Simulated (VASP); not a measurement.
A run of VASP 6.6.1 is set up as follows.

Contents of INCAR:

```
SYSTEM = Si3Mo5
PREC = Accurate ; ENCUT = 520
EDIFF = 1E-6 ; ISMEAR = 0
SIGMA = 0.1 ; LREAL = Auto
LASPH = .True. ; NELM = 100
ALGO = Fast ; ISIF = 2
LWAVE = .False. ; LCHARG = .False.
GGA = PE ; NBANDS = 96
```

File KPOINTS:

```
Automatic mesh
0
Gamma
  4 4 4
  0 0 0
```

POSCAR

```
Si3Mo5
1.0
   -4.8100000000      4.8100000000      2.4500000000
    4.8100000000     -4.8100000000      2.4500000000
    4.8100000000      4.8100000000     -2.4500000000
Si Mo
6 10
Direct
    0.2500000000      0.2500000000      0.0000000000
    0.7500000000      0.7500000000      0.0000000000
    0.6700000000      0.1700000000      0.8400000000
    0.1700000000      0.3300000000      0.5000000000
    0.3300000000      0.8300000000      0.1600000000
    0.8300000000      0.6700000000      0.5000000000
    0.7500000000      0.2500000000      0.5000000000
    0.2500000000      0.7500000000      0.5000000000
    0.2230000000      0.0740000000      0.2970000000
    0.0740000000      0.7770000000      0.8510000000
    0.7770000000      0.9260000000      0.7030000000
    0.9260000000      0.2230000000      0.1490000000
    0.2770000000      0.5740000000      0.8510000000
    0.4260000000      0.2770000000      0.7030000000
    0.7230000000      0.4260000000      0.1490000000
    0.5740000000      0.7230000000      0.2970000000
```

Potentials or basis: VASP PAW PBE potentials, release 64 (Si, Mo_sv).

Run with:

```sh
$ cat potpaw_PBE.64/Si/POTCAR potpaw_PBE.64/Mo_sv/POTCAR > POTCAR
$ mpirun -np 1 vasp_std > vasp.out
```

Problem. Predict the pressure.

Solution. 4.6 GPa.

Problem. What does it give for the band gap on the k mesh?

Solution. None (metal or under the smearing width).

Forces in eV/Å, atoms in the order of the input:
```
Si   0.000  0.000  0.000
Si   0.000  0.000  0.000
Si  -0.201 -0.201  0.000
Si   0.201 -0.201  0.000
Si   0.201  0.201  0.000
Si  -0.201  0.201  0.000
Mo   0.000  0.000  0.000
Mo   0.000  0.000  0.000
Mo   0.321  0.222  0.000
Mo  -0.222  0.321  0.000
Mo  -0.321 -0.222  0.000
Mo   0.222 -0.321  0.000
Mo   0.321 -0.222  0.000
Mo  -0.222 -0.321  0.000
Mo  -0.321  0.222  0.000
Mo   0.222  0.321  0.000
```

The PBE single point behind this (16 atoms in its input) took 6.9 min on one MPI rank of Intel Xeon 6975P-C (Granite Rapids). The host was shared with other jobs, which can slow a run.
